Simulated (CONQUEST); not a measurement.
Crystal: MnH2O2 (Pyrochroite).

```
Mn O H
1.0
     3.25000    0.00000    0.00000
     0.00000    4.48000    0.00000
     0.00000    0.00000    5.62917
Mn O H
2 4 4
Direct
  0.00000 0.00000 0.00000
  0.50000 0.00000 0.50000
  0.00000 0.77400 0.33333
  0.50000 0.77400 0.83333
  0.00000 0.22600 0.66667
  0.50000 0.22600 0.16667
  0.00000 0.55400 0.33333
  0.50000 0.55400 0.83333
  0.00000 0.44600 0.66667
  0.50000 0.44600 0.16667
```

| Item | Value |
| --- | --- |
| Program | CONQUEST 1.3 |
| Task | single point |
| Functional | PBEsol |
| Potentials or basis | PseudoDojo NC PBEsol, DZP, grid cutoff 150 Ha |
| k mesh | 8 × 6 × 5 |
| Occupations | fermi-dirac, width 0.05 eV |
| Spin | collinear spin, ferromagnetic start |
| Starting moments | [4.0, 4.0, 0.0, 0.0, 0.0, 0.0, 0.0, 0.0, 0.0, 0.0] μB |

On this cell: pressure 7.4 GPa; largest force 0.570 eV/Å; net moment 10.00 μB per cell; site moments Mn +4.81; O +0.08; H +0.02 μB; band gap on the k mesh 0.23 eV.

The same run follows on a disturbed copy (atoms moved at random, drawn with an rms of 0.05 Å):

```
CELL_PARAMETERS angstrom
3.25000 0.00000 0.00000
0.00000 4.48000 0.00000
0.00000 0.00000 5.62917
ATOMIC_POSITIONS crystal
Mn 0.49075 0.99810 0.49853
Mn 0.99075 0.99810 0.99853
O 0.00778 0.78461 0.33594
O 0.50778 0.78461 0.83594
O 0.00951 0.20710 0.67349
O 0.50951 0.20710 0.17349
H 0.00701 0.54890 0.32818
H 0.50701 0.54890 0.82818
H 0.00026 0.44588 0.66652
H 0.50026 0.44588 0.16652
```

Task: What changes?

Result: The energy moves by +71.7 meV/atom; pressure 4.8 GPa; largest force 4.022 eV/Å; net moment 10.00 μB per cell; site moments Mn +4.78; O +0.07, +0.08; H +0.03 μB; band gap on the k mesh none (metal or under the smearing width).

Forces on the atoms (eV/Å):
```
Mn   0.483 -0.090  0.302
Mn   0.483 -0.090  0.302
O   -0.217 -3.635 -0.180
O   -0.217 -3.635 -0.180
O   -0.277  4.004 -0.270
O   -0.277  4.004 -0.270
H   -0.032  2.104  0.120
H   -0.032  2.104  0.120
H    0.088 -2.415  0.080
H    0.088 -2.415  0.080
```

Stress tensor (GPa, compression positive):
```
12.00  0.53 -0.10
 0.53 -9.90 -0.30
-0.10 -0.30 12.36
```

Caveats: the box holds several primitive cells, so bands are folded and the points are those of the box's own zone; moments can come out somewhat high in this basis; the basis of atomic orbitals isn't converged, which shifts pressures, moduli and gaps; only a ferromagnetic start was run, and an antiferromagnetic order may lie lower in energy; an odd mesh through Γ misses points on the zone boundary, where band edges often lie (some runs); semilocal functionals often make such compounds metallic where correlation or magnetic order opens a gap, which also shifts bond lengths (some runs).

Of two timed runs behind this (PBEsol single point), the shorter needed 4.6 min of wall time and the longer 4.8 min, on one thread of Intel Xeon Platinum 8488C (Sapphire Rapids). Launch command: `OMP_NUM_THREADS=1 Conquest`. The hosts were shared with other jobs.
